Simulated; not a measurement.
Crystal: NbPd2.

```
CELL_PARAMETERS angstrom
-1.41761 1.97229 4.22047
1.41761 -1.97229 4.22047
1.41761 1.97229 -4.22047
ATOMIC_POSITIONS crystal
Pd 0.33342 0.33342 0.00000
Pd 0.66658 0.66658 0.00000
Nb 0.00000 0.00000 0.00000
```

The cell comes from a database or a generator and needn't be the stable form of this composition.

Base run:

| Property | Result |
| --- | --- |
| Program | unnamed code |
| Functional | r2SCAN |
| Potentials or basis | all-electron LAPW, scalar-relativistic |
| Cutoff | 237 eV |
| Density cutoff | 946 eV |
| Basis error allowed | 0.002 eV/atom |
| k mesh | 11 × 11 × 11 |
| Occupations | fermi-dirac, width 0.05 eV |
| Spin | no spin polarisation |

Its results: pressure -2.0 GPa; largest force 0.028 eV/Å.

Question: The run is repeated on the same cell with these changes: functional from r2SCAN to PBEsol; k mesh from 11 × 11 × 11 to 8 × 8 × 8. What comes out?

Answer: Pressure -6.5 GPa; largest force 0.045 eV/Å.

Several settings changed at once, so the effect can't be laid on one alone.

Caveats: the k mesh is thin for a metal, which can move the energy by tens of meV per atom (some runs).

Not every run made on this cell is shown here.

Wall times with 3 atoms in the input: PBEsol band structure, 27 s; r2SCAN band structure, 55 s. They ran on 2 threads of Arm Neoverse V2. The times give a sense of scale, and aren't a controlled comparison. The hosts were shared with other jobs. The program was a development build.
